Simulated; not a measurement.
# RbCl: how the settings move a single-point run

Aim: see which settings change the result for RbCl, by how much, and at what cost.

Method: reference: DFT, r2SCAN, all-electron PAW with datasets made for the crystal, scalar-relativistic.

1 further run of the same task is left out (it didn't finish).

**1. Starting point**

The structure is cubic, space group Pm-3m (No. 221). The conventional cell has a = 3.936 Å, b = 3.936 Å, c = 3.936 Å, α = 90.00°, β = 90.00°, γ = 90.00°. Rb (site symmetry m-3m) has 8 Cl at 3.41 Å as nearest neighbours. Cl (site symmetry m-3m) has 8 Rb at 3.41 Å as nearest neighbours.

Coordinates:

```
CELL_PARAMETERS angstrom
3.93597 0.00000 0.00000
0.00000 3.93597 0.00000
0.00000 0.00000 3.93597
ATOMIC_POSITIONS crystal
Rb 0.00000 0.00000 0.00000
Cl 0.50000 0.50000 0.50000
```

**2. Reference**

File input.yaml:

```yaml
crystal:
  lattice:
    - [3.93597051, 0.0, 0.0]
    - [0.0, 3.93597051, 0.0]
    - [0.0, 0.0, 3.93597051]
  atoms:
    - { symbol: Rb, position: [0.0, 0.0, 0.0] }
    - { symbol: Cl, position: [0.5, 0.5, 0.5] }
kpoints:
  mp_grid: { grid: [6, 6, 6] }
  band_path:
    path:
      - [0.0, 0.0, 0.0]
      - [0.0, 0.5, 0.0]
      - [0.5, 0.5, 0.0]
      - [0.0, 0.0, 0.0]
      - [0.5, 0.5, 0.5]
      - [0.0, 0.5, 0.0]
      - [0.5, 0.5, 0.5]
      - [0.5, 0.5, 0.0]
    npoints: 8
scf:
  occupations: { method: fermi_dirac, width: 0.03 }
hamiltonian:
  xc: r2scan
  pseudopotentials: { kind: all_electron, datasets: crystal }
output:
  forces: true
  stress: true
  eigenvalues: true
  efg: { contact_densities: true }
```

The run is started by

```sh
$ dft run input.yaml --threads 1 --pin off --max-ram 2048MiB --backend cpu --events-out ev --progress --plain --runs-dir out
```

Excerpt of the output:

```text
[...]
Basis set: ecut = 220 eV, 461 PW (Γ), exchange–correlation on 81×81×81 points (27 copies of the dense FFT grid, shifted against one another)
[...]
k-points: 20 of 216
[...]
SCF iter   1: F=—  HF=-93703.543373 eV  |F-HF|=—  |Δ(HF+E_count)|=         —  Δρ=2.62e-2  dr2=1.09e0  dr2_τ=1.52e-2  ethr=6.75e-3  ⟨swp⟩=4.3  Hψ=1358  notcnv=0
preconditioner: auto → none  [insulator: Δε(μ)=6.714 eV  Ē_g=15.187 eV  σ=0.030 eV  W_gap=1.00  n_scr=6 (ndim 8)  ℏωp=17.8 eV  f_vac=0.000  D(μ)=0.00/eV (n_scr^D=0)  ε∞_Penn≈2.4]
[...]
SCF iter   2: F=—  HF=-93703.150261 eV  |F-HF|=—  |Δ(HF+E_count)|=   3.93e-1  Δρ=1.18e-2  dr2=6.76e-2  dr2_τ=6.83e-3  ethr=4.22e-4  ⟨swp⟩=2.8  Hψ=1219  notcnv=0  defer=3
[...]
SCF iter   7: F=—  HF=-93703.168527 eV  |F-HF|=—  |Δ(HF+E_count)|=   9.61e-6  Δρ=1.30e-5  dr2=3.59e-8  dr2_τ=4.46e-8  ethr=3.96e-8  ⟨swp⟩=3.0  Hψ=490  notcnv=0  defer=1
SCF iter   8: F=-93703.168527 eV  HF=-93703.168527 eV  |F-HF|=7.28e-9  |Δ(HF+E_count)|=   4.37e-8  Δρ=3.88e-6  dr2=1.22e-8  dr2_τ=3.82e-10  ethr=2.25e-10  ⟨swp⟩=3.1  Hψ=523  notcnv=0  defer=2
[...]
SCF converged after 8 iterations
Free energy (F): -93703.168528 eV
[...]
E sigma→0 (E₀):  -93703.168528 eV
[...]
Fermi energy:    6.245329 eV
[...]
  P = ⅓ Tr σ = -0.0549 GPa (-0.549 kbar)
[...]
```

It took 8.6 s on 1 thread of Arm Neoverse V2, shared host.

**3. Variant: starting moments, mp_grid.grid [9, 9, 9], spin_polarized true**

Edit input.yaml of step 2 so:

```diff
@@ -6,6 +6,6 @@
   atoms:
-    - { symbol: Rb, position: [0.0, 0.0, 0.0] }
-    - { symbol: Cl, position: [0.5, 0.5, 0.5] }
+    - { symbol: Rb, position: [0.0, 0.0, 0.0], spin: 1.0 }
+    - { symbol: Cl, position: [0.5, 0.5, 0.5], spin: 1.0 }
 kpoints:
-  mp_grid: { grid: [6, 6, 6] }
+  mp_grid: { grid: [9, 9, 9] }
   band_path:
@@ -31 +31,3 @@
   efg: { contact_densities: true }
+magnetization:
+  spin_polarized: true
```

The run is started by

```sh
$ dft run input.yaml --threads 1 --pin off --max-ram 2048MiB --backend cpu --events-out ev --progress --plain --runs-dir out
```

Log:

```text
hamiltonian.pseudopotentials.datasets: crystal makes datasets for this crystal and solves the spheres of its atoms anew in each pass: cutoff 220.0 eV, the density's 1540.0 eV; for an error of 0.50 meV an atom under PBE, 1.0 meV for the cell; an energy difference from a run of another recipe may be off by several times the error for the cell, under r2SCAN by more, where some 0.1 meV an atom stays at smaller errors; Cl in spheres of 1.376 Å, 7 of its electrons in bands; Rb in spheres of 1.376 Å, 9 of its electrons in bands
Rb: output.efg is read without spin–orbit coupling, which moves field gradients at and beside such atoms by some per cent and up to a factor of two; PAW files take it under magnetization.noncollinear and magnetization.spin_orbit
Engine: dft
Pseudopotentials: kind: all_electron
Pseudopotential: Rb, paw, valence charge 9, recommended cutoff 220 eV (normal), Koelling and Harmon's equation, gaussian nucleus
Pseudopotential: Cl, paw, valence charge 7, recommended cutoff 220 eV (normal), Koelling and Harmon's equation, gaussian nucleus
Functional definition: r2SCAN
  parameter k0 = 0.174
  parameter k1 = 0.065
  parameter a1 = 4.9479
  exchange = r2scan_x(k0 = k0, k1 = k1, a1 = a1)
  correlation = r2scan_c
a search for the magnetic state begins, with frozen cores and fixed partial waves. It gives no result and prints no iterations
the search for the magnetic state of this step took 15 SCF iterations with frozen cores. It stayed in its first state, in which the spheres begin
Crystal: 2 atoms, lattice volume = 60.976 Å³
Basis set: ecut = 220 eV, 461 PW (Γ), exchange–correlation on 81×81×81 points (27 copies of the dense FFT grid, shifted against one another)
Bands: 13, of which v1, the nominal top of the filled ones, is band 8 counted from 1 (7 counted from 0)
Symmetry: 48 space group operations
Space group: Pm-3m (ITA 221), of the structure as read, at distance tolerance 3.9e-5 Å
Magnetic group: BNS 221.92 (UNI 1594), of the structure as read, at distance tolerance 3.9e-5 Å
k-points: 35 of 729
Non-local potential: Rb, projectors of the file, l = 0: 2, l = 1: 2, l = 2: 2
Non-local potential: Cl, projectors of the file, l = 0: 1, l = 1: 1
PAW form: soft (Blöchl's): semilocal exchange-correlation on the pseudo side does not see the compensation charge
PAW one-centre angular grid: Rb, 302 points (default); XC on its mesh's 1897 points in the sphere
PAW one-centre angular grid: Cl, 302 points (default); XC on its mesh's 1981 points in the sphere
Initial density: read from a saved state, or passed on in memory by an earlier SCF of this step, an earlier step, the calling program or the single point that the run made first
Starting moments: Σ|m| = 2 μB on 2 of 2 sites; this step starts from the density that it was given
Initial wavefunctions: pseudopotential atomic-orbital guess
Functional: x = r2scan, c = r2scan; τ floored in thin density (d = 2e-4 eV/Å³)
iter 1 solved again at ethr=3.68e-5 eV; its pass at ethr=1.00e-1 eV (dr2=5.88e-3 eV) is discarded
SCF iter   1: F=—  HF=-93703.021866 eV  |F-HF|=—  |Δ(HF+E_count)|=         —  Δρ=5.49e-3 (↑5.49e-3 ↓5.49e-3)  dr2=7.04e-3  dr2_τ=5.78e-5  dr2_m=3.48e-13  M=0.000 μB ∫|m|=0.000 μB  β_m=0.30  ethr=3.68e-5  ⟨swp⟩=8.7  Hψ=7324  notcnv=0
preconditioner: auto → none  [insulator: Δε(μ)=5.817 eV  Ē_g=15.325 eV  σ=0.030 eV  W_gap=1.00  n_scr=6 (ndim 8)  ℏωp=17.8 eV  f_vac=0.000  D(μ)=0.00/eV (n_scr^D=0)  ε∞_Penn≈2.3]
SCF iter   2: F=—  HF=-93703.099421 eV  |F-HF|=—  |Δ(HF+E_count)|=   7.76e-2  Δρ=3.85e-3 (↑3.85e-3 ↓3.85e-3)  dr2=3.53e-3  dr2_τ=1.17e-6  dr2_m=1.73e-13  M=0.000 μB ∫|m|=0.000 μB  β_m=0.30  ethr=3.68e-5  ⟨swp⟩=3.2  Hψ=1926  notcnv=0  defer=4  κ⁻¹=1.0e0(r=1)
SCF iter   3: F=—  HF=-93703.163491 eV  |F-HF|=—  |Δ(HF+E_count)|=   6.41e-2  Δρ=5.11e-4 (↑5.11e-4 ↓5.11e-4)  dr2=9.65e-4  dr2_τ=5.10e-7  dr2_m=3.81e-15  M=0.000 μB ∫|m|=0.000 μB  β_m=0.30  ethr=2.21e-5  ⟨swp⟩=3.0  Hψ=2052  notcnv=0  κ⁻¹=9.7e-4(r=2)
SCF iter   4: F=—  HF=-93703.168299 eV  |F-HF|=—  |Δ(HF+E_count)|=   4.81e-3  Δρ=3.12e-4 (↑3.12e-4 ↓3.12e-4)  dr2=2.21e-4  dr2_τ=9.68e-6  dr2_m=5.85e-16  M=0.000 μB ∫|m|=0.000 μB  β_m=0.30  ethr=6.03e-6  ⟨swp⟩=3.1  Hψ=1892  notcnv=0  κ⁻¹=9.7e-4(r=2)
SCF iter   5: F=—  HF=-93703.168402 eV  |F-HF|=—  |Δ(HF+E_count)|=   1.03e-4  Δρ=1.93e-4 (↑1.93e-4 ↓1.93e-4)  dr2=4.94e-5  dr2_τ=7.80e-8  dr2_m=1.81e-16  M=0.000 μB ∫|m|=0.000 μB  β_m=0.30  ethr=1.38e-6  ⟨swp⟩=2.1  Hψ=2334  notcnv=0  defer=2  κ⁻¹=3.7e-4(r=3)
iter 6 solved again at ethr=1.59e-8 eV; its pass at ethr=3.09e-7 eV (dr2=2.54e-6 eV) is discarded
SCF iter   6: F=—  HF=-93703.168534 eV  |F-HF|=—  |Δ(HF+E_count)|=   1.32e-4  Δρ=6.14e-5 (↑6.14e-5 ↓6.14e-5)  dr2=2.52e-6  dr2_τ=1.49e-7  dr2_m=8.79e-18  M=0.000 μB ∫|m|=0.000 μB  β_m=0.30  ethr=1.59e-8  ⟨swp⟩=2.0  Hψ=3200  notcnv=0  κ⁻¹=1.2e-5(r=4)
SCF iter   7: F=—  HF=-93703.168539 eV  |F-HF|=—  |Δ(HF+E_count)|=   5.34e-6  Δρ=3.66e-5 (↑3.66e-5 ↓3.66e-5)  dr2=1.46e-6  dr2_τ=1.30e-8  dr2_m=4.08e-18  M=0.000 μB ∫|m|=0.000 μB  β_m=0.30  ethr=1.58e-8  ⟨swp⟩=3.0  Hψ=1634  notcnv=0  κ⁻¹=1.2e-6(r=5)
SCF iter   8: F=—  HF=-93703.168539 eV  |F-HF|=—  |Δ(HF+E_count)|=   3.54e-7  Δρ=6.27e-6 (↑6.27e-6 ↓6.27e-6)  dr2=4.95e-8  dr2_τ=1.38e-9  dr2_m=5.28e-19  M=0.000 μB ∫|m|=0.000 μB  β_m=0.30  ethr=9.15e-9  ⟨swp⟩=3.0  Hψ=1752  notcnv=0  κ⁻¹=5.8e-7(r=6)
SCF iter   9: F=—  HF=-93703.168540 eV  |F-HF|=—  |Δ(HF+E_count)|=   1.65e-6  Δρ=4.60e-6 (↑4.60e-6 ↓4.60e-6)  dr2=9.98e-9  dr2_τ=3.53e-9  dr2_m=2.88e-19  M=0.000 μB ∫|m|=0.000 μB  β_m=0.30  ethr=3.10e-10  ⟨swp⟩=3.0  Hψ=1758  notcnv=0  κ⁻¹=5.8e-7(r=6)
SCF iter  10: F=-93703.168541 eV  HF=-93703.168540 eV  |F-HF|=4.07e-8  |Δ(HF+E_count)|=   2.44e-8  Δρ=2.95e-6 (↑2.95e-6 ↓2.95e-6)  dr2=4.74e-9  dr2_τ=3.46e-11  dr2_m=1.67e-19  M=0.000 μB ∫|m|=0.000 μB  ethr=6.24e-11  ⟨swp⟩=3.0  Hψ=1750  notcnv=0
WARN: the starting moments were not kept: the SCF closed with an absolute magnetisation of 3.0e-10 μB, where they sum to 2 μB in size (2 sites). That is at most 0.1 of that sum. Measured as dr2_m measures the in/out step, that magnetisation stands 2.4e-20 eV from none, at or under the dr2_threshold of 6.2e-8 eV: it is no larger than a step whose dr2_m would equal this threshold. The system may hold no moment; this SCF shows only that its start led to no more than that. This SCF took its magnetisation from a saved state (the deck's checkpoint.read, a session's seed or a resume), or from the single point or search that the run made first, and not from the starting moments. Where the run's atoms have moved since that state, how it is taken is a key of its own (checkpoint.density_extrapolation: follow_atoms, where typed, takes the whole of its magnetisation to them with its atoms, but for some exceptions; the density_extrapolation keyword of a session's seed is the same key). To be rid of a resumed run's state, run its deck in a fresh run directory. To be rid of the state of a single point that the run made first, give starting moments in the input or, where a deck that gives them still makes one, type scf.lower_state_search: off. To try another start, run it without that state. A second SCF, from the converged charge density, with the starting moments and any scf.initial_density.shell_occupations laid on it anew, would have followed, and was not run: the deck does not ask for one (magnetization.retry_lost_moments is false, the default). To let it run, set magnetization.retry_lost_moments: true and run the deck again, where that key's refused combinations let it; where memory then withholds it, that run's warning says so.
SCF 1 converged in 10 iterations: F = -93703.168541 eV  dr2 = 4.74e-9
NSCF: frozen V_eff on 57 k-points
this state was not tested for a lower state beside it, because the mixer in use, unlike msr1, does not test its closes by its own steps (another_mixer; see scf.mixing.algorithm and scf.lower_state_search)
SCF converged after 10 iterations
Magnetization: 0.0000 μB (8.0000 up, 8.0000 down)
Absolute magnetization: 0.0000 μB (∫|ρ↑−ρ↓|)
Spin contamination: -0.1246 ħ² per cell (⟨S²⟩ above its minimum at these occupations)
Per-site moments (μB) at R_I (Å): [(-1.6962700218488563e-11, 1.4060683107101373), (7.54490416267266e-11, 1.4060683107101373)]
Free energy (F): -93703.168541 eV
Harris-Foulkes:  -93703.168541 eV  (|F-HF|=4.07e-8)
Internal energy: -93703.168541 eV  (E = F + TS)
E sigma→0 (E₀):  -93703.168541 eV
Past the cutoff: the bands carry plane waves up to 2.50 times it, of which those up to 1.5 times it add -0.000878 eV an atom, each by itself; the spheres take 0.000238 eV an atom off the energy for waves past 2.50 times it
Past the cutoffs: a stress includes 0.0018 GPa for waves and charges beyond them, in addition to the slope of what the spheres take
In the spheres:  the bands' charges fall short by 2.9e-6 e at most (sound up to 1e-3)
Fermi energy:    6.257454 eV
--- Per-component energies (eV) ---
  The terms above E_closure are by the made datasets' own strengths, without shells solved beside the bands.
--- Forces (eV/Å), atoms counted from 1 ---
  atom   1  Rb    -0.00000000    -0.00000000     0.00000000
  atom   2  Cl     0.00000000     0.00000000     0.00000000
  max |Σ_I F_I| component: 9.91e-30 eV/Å
--- Stress (GPa, compression-positive) ---
       -0.055580       0.000000       0.000000
       -0.000000      -0.055580       0.000000
        0.000000      -0.000000      -0.055580
  P = ⅓ Tr σ = -0.0556 GPa (-0.556 kbar)
--- PAW observables at the nuclei: V_zz in 10²¹ V/m², potentials from the cell's mean, atoms counted from 1 ---
  atom   1  Rb V_zz =    +0.000000   η = 0.0000   by run symmetry: forbidden
            electrostatic potential = -5304.495436 V   contact ρ = 361485.074156 e/Å³   contact ρ_s (e/Å³): all electrons +0.000000, valence +0.000000
  atom   2  Cl V_zz =    -0.000000   η = 0.0000   by run symmetry: forbidden
            electrostatic potential = -1775.320650 V   contact ρ = 24076.315888 e/Å³   contact ρ_s (e/Å³): all electrons +0.000000, valence +0.000000
--- Band table (eV; the first three rows and the last of 70) ---
  k-point 0 ↑: bands = ["-21.9915", "-9.6009", "-5.3462", "-5.3462", "-5.3462", "3.2511", "3.2511", "3.2511", "9.0897", "10.1340", "10.1340"]
  k-point 1 ↑: bands = ["-21.9873", "-9.6024", "-5.3747", "-5.3382", "-5.3382", "3.0461", "3.2393", "3.2393", "9.3928", "10.2362", "10.4200"]
  k-point 2 ↑: bands = ["-21.9765", "-9.6071", "-5.4421", "-5.3177", "-5.3177", "2.5880", "3.2089", "3.2089", "10.1624", "10.5339", "11.1644"]
  k-point 34 ↓: bands = ["-21.8937", "-9.2969", "-5.6658", "-5.6593", "-5.6593", "2.1589", "2.1589", "2.2014", "13.1115", "13.4702", "13.4702"]
```

Run time: 27 s. Hardware: 1 thread of Arm Neoverse V2, shared host.

With the changed spin polarisation and k-point mesh the energy stays within 0.5 meV/atom: no moment survives, so both runs end on the same non-magnetic state.

**4. All runs together**

```tsv
run	ending	energy change	pressure (GPa)	gap (eV)	force (eV/Å)	cycles	time
reference	converged	0	-0.1	5.75	0.00	8	8.6 s
1: starting moments, mp_grid.grid [9, 9, 9], spin_polarized true	converged	0.0 meV/atom	-0.1	5.76	0.00	10	27 s
```

Residual by cycle in the longest SCF loop of each run; runs are numbered as in the table. The quantity is the density residual dr2, in eV.

```tsv
cycle	reference	run 1
1	1.09	0.00704
2	0.0676	0.00353
3	0.00784	9.7e-4
4	5.2e-5	2.2e-4
5	4.8e-5	4.9e-5
6	6.3e-6	2.5e-6
7	3.6e-8	1.5e-6
8	1.2e-8	4.9e-8
9	-	1.0e-8
10	-	4.7e-9
```

**Reading.** With the changed spin polarisation and k-point mesh the energy stays within 0.5 meV/atom: no moment survives, so both runs end on the same non-magnetic state.

The datasets were made anew for the changed input, so energy differences between these runs can be off by several times the datasets' stated error.

The gaps are Kohn-Sham values of a semilocal functional, not quasiparticle or optical gaps. Such gaps usually fall short of the measured ones.
